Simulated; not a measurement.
Al2O3: a vibration from a frozen displacement

Theory: DFT LDA, scalar-relativistic, plane waves, PAW. Settings: plane waves to 420 eV, k-mesh 6×6×6 (Γ-centred), Gaussian smearing 0.05 eV. No spin polarisation. Energies are free energies at this smearing, counted from the undisturbed cell; pressure is positive in compression.

The undisturbed cell (relaxed at this level; this form isn't the usual structure):

```xyz
10
Lattice="4.3300 -2.8451 0.0307 4.3300 2.8451 0.0307 -2.1052 0.0000 4.5890" Properties=species:S:1:pos:R:3 pbc="T T T"
Al    0.2062    0.5215    2.6746
Al    6.3486   -0.5215    1.9758
Al    1.2588   -0.5215    0.3801
Al    5.2960    0.5215    4.2703
O     1.7408    0.6212    1.6208
O     3.8037    2.6039    1.1779
O     5.8667    0.6212    0.7351
O     4.8140   -0.6212    3.0296
O     2.7511   -2.6039    3.4725
O     0.6881   -0.6212    3.9153
```

Every Al atom is moved by x along the Cartesian unit vector (-0.909, -0.143, 0.391); the cell and all other atoms stay fixed. The cell's volume is 113.44 Å³; the moved atoms weigh 107.926 u together and the others 95.994 u. Some rows repeat others by symmetry and weren't run.

| x (Å) | ΔE (meV/cell) | total force on the moved atoms along the move (eV/Å) | pressure (GPa) |
| --- | --- | --- | --- |
| -0.2000 | 922.35 | 10.4747 | 4.1006 |
| -0.1750 | 683.83 | 8.6455 | 3.0807 |
| -0.1500 | 488.30 | 7.0293 | 2.2229 |
| -0.1250 | 330.87 | 5.5921 | 1.5161 |
| -0.1000 | 207.48 | 4.3013 | 0.9507 |
| -0.0750 | 114.84 | 3.1262 | 0.5190 |
| -0.0500 | 50.45 | 2.0369 | 0.2149 |
| -0.0250 | 12.53 | 1.0044 | 0.0343 |
| 0.0000 | 0.00 | 0.0000 | -0.0257 |
| 0.0250 | 12.53 | -1.0044 | 0.0343 |
| 0.0500 | 50.45 | -2.0369 | 0.2149 |
| 0.0750 | 114.84 | -3.1262 | 0.5190 |
| 0.1000 | 207.48 | -4.3013 | 0.9507 |
| 0.1250 | 330.87 | -5.5921 | 1.5161 |
| 0.1500 | 488.30 | -7.0293 | 2.2229 |
| 0.1750 | 683.83 | -8.6455 | 3.0807 |
| 0.2000 | 922.35 | -10.4747 | 4.1006 |

**Question.** What frequency belongs to this motion?

**Answer.** The force constant is k = −dF/dx = 40.174 eV/Å², from the parabola through x = -0.0250, 0 and 0.0250. In every cell the moved atoms swing against the rest, so the mass is μ = m₁m₂/(m₁ + m₂) = 50.805 u, and ν̃ = 521.5 cm⁻¹ × √(|k|/μ) = 464 cm⁻¹. The pattern needn't be a normal mode: ν̃² is then a weighted mean of the squared nonzero frequencies at the zone centre of this cell, taken without macroscopic field, so it lies between the lowest and the highest of them.

**Question.** How far does the harmonic law reach?

**Answer.** At x = -0.200 Å, kx²/2 = 803.48 meV against the computed 922.35 meV (+14.8 %): the well stiffens in this direction at large amplitude.

**Question.** The pressure changes with x². What does that say about the frequency under compression?

**Answer.** With E = k(V)x²/2, k ∝ V^(−2γ) and x scaling with the cell as V^(1/3), P − P0 = −∂E/∂V = (2γ − 2/3) ΔE/V. At x = 0.0500 Å, V(P − P0) = 113.44 × 0.24057 / 160.2 eV = 170.33 meV and ΔE = 50.45 meV, so γ = 1/3 + V(P − P0)/(2ΔE) = 2.02. This is the Grüneisen parameter of the motion under uniform scaling of the cell: shrinking the cell evenly by 1 % in volume raises the frequency by about 2.02 %.

Cost: 9 runs of about 3.7 core-minutes in all, on Oxide Virtual Turin-like Processor (Zen 5) (shared hosts).

The even energy curve and odd force follow from inversion symmetry, which pairs each Al atom with one whose surroundings are reversed. As one approaches a given oxygen neighbour, its partner recedes from the equivalent one, so the cubic terms of the individual Al–O bonds cancel in the total energy. The steep short-range repulsion between closed shells survives in the even terms and probably causes the stiffening at large amplitude.

The same bond anharmonicity doesn't cancel in the pressure: compressed contacts push outwards more than stretched ones pull inwards. This explains the rise in pressure with displacement of either sign, and the positive Grüneisen parameter of 2.02. That value describes this one pattern and isn't the thermal average that governs expansion.

Moving the cations against the anions also creates a dipole, so the motion should couple to infrared light. The positive curvature doesn't establish that this polymorph is dynamically stable, since a weighted mean of squared frequencies can hide a soft mode.
